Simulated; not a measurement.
NiO2:

```xyz
3
Lattice="2.7988 0.0000 0.0000 -1.3994 2.4238 0.0000 0.0000 0.0000 4.6183" Properties=species:S:1:pos:R:3 pbc="T T T"
Ni    0.0000    0.0000    2.3091
O     0.0000    1.6159    1.3576
O     1.3994    0.8079    3.2607
```

The cell comes from a database or a generator and needn't be the stable form of this composition.

Base run:

| Property | Result |
| --- | --- |
| Program | unnamed code |
| Functional | revPBE |
| Potentials or basis | built-in PAW |
| Cutoff | 420 eV (not typed: the program's choice for these potentials) |
| k mesh | 8 × 8 × 5 |
| Occupations | fermi-dirac, width 0.05 eV |
| Spin | collinear spin, ferromagnetic start |
| Starting moments | [1.0, 0.0, 0.0] μB |

Its results: band gap on the k mesh 1.06 eV, indirect (least direct gap 1.28 eV); pressure 6.7 GPa; net moment 0.00 μB per cell; largest force 0.134 eV/Å.

Problem. The run is repeated on the same cell with these changes: functional from revPBE to r2SCAN; cutoff from 420 eV (not typed: the program's choice for these potentials) to 500 eV (not typed: the program's choice for these potentials). What comes out?

Solution. Band gap on the k mesh 1.45 eV, indirect (least direct gap 1.63 eV); pressure -5.4 GPa; net moment 0.00 μB per cell; largest force 0.428 eV/Å.

r2SCAN gives the wider gap, since meta-GGAs in the generalised Kohn-Sham scheme recover part of the derivative discontinuity.

Caveats: the PAW data sets come from PBE, with cores solved anew for the run's functional, which leaves a small shift of forces and pressure; the starting moments weren't kept; the magnetic or orbital state may not be the lowest (some runs).

A k mesh can miss the band edges.

Wall-clock times with 3 atoms in the input: revPBE band structure, 6.3 s; r2SCAN band structure, 12 s. They ran on 2 threads of Arm Neoverse V1. Launch command: `dft run input.yaml --threads 2 --pin off --max-ram 5632MiB --backend cpu --events-out ev --progress --plain --runs-dir out`. The times give a sense of scale, and aren't a controlled comparison. The hosts were shared, and the program was a development build.
